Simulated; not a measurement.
I:

```
CELL_PARAMETERS angstrom
2.53835 -3.70662 0.00000
2.53835 3.70662 0.00000
-1.62087 0.00000 2.38110
ATOMIC_POSITIONS crystal
I 0.50000 0.50000 0.50000
```

* Program: an electronic-structure code
* Task: relaxation of cell and atoms
* Functional: PBEsol
* Dispersion: D3(BJ)-ATM
* Potentials or basis: built-in PAW
* Cutoff: 420 eV (not typed: the program's choice for these potentials)
* k mesh: 7 × 7 × 11
* Occupations: fermi-dirac, width 0.05 eV
* Spin: no spin polarisation

At the start: volume 44.81 Å³/atom.

Q: Where does the relaxation end?

A: It ends after 11 steps and the volume is 34.63 Å³/atom (-22.7 %); space group Immm (No. 71, to 0.05 Å).

Step by step:
| step | energy change (eV) | largest force (eV/Å) | volume (Å³) |
| --- | --- | --- | --- |
| 1 | 0.0000 | 0.0000 | 44.81 |
| 2 | -0.0227 | 0.0000 | 41.86 |
| 3 | -0.0515 | 0.0000 | 38.36 |
| 4 | -0.0773 | 0.0000 | 35.62 |
| 5 | -0.0979 | 0.0000 | 33.95 |
| 6 | -0.1204 | 0.0000 | 33.17 |
| 7 | -0.1289 | 0.0000 | 34.16 |
| 8 | -0.1290 | 0.0000 | 34.14 |
| 9 | -0.1300 | 0.0000 | 34.57 |
| 10 | -0.1300 | 0.0000 | 34.63 |
| 11 | -0.1294 | 0.0000 | 34.63 |

Final structure:
```
I
1.0
     2.20226   -3.49108   -0.36329
     2.20226    3.49108   -0.36329
    -1.74705    0.00000    2.54048
I
1
Direct
  0.50000 0.50000 0.50000
```

Caveat: the volume moved by over 15 %; the plane-wave basis is chosen anew once the cell has moved, so the energies of steps on either side of that aren't comparable; an odd number of electrons without spin polarisation forces a metal; a magnetic or distorted state may lie lower; pairwise dispersion overbinds metals, which lowers pressure and volume; the PAW data sets come from PBE, with cores solved anew for the run's functional, which leaves a small shift of forces and pressure.

Run time: the run behind this took 28 s of wall time on 2 threads of Arm Neoverse V2, with a peak memory of 0.38 GiB. Launch command: `dft run input.yaml --threads 2 --pin off --max-ram 5632MiB --backend cpu --events-out ev --progress --plain --runs-dir out`. The host was shared, so the time is rough. The program was a development build.
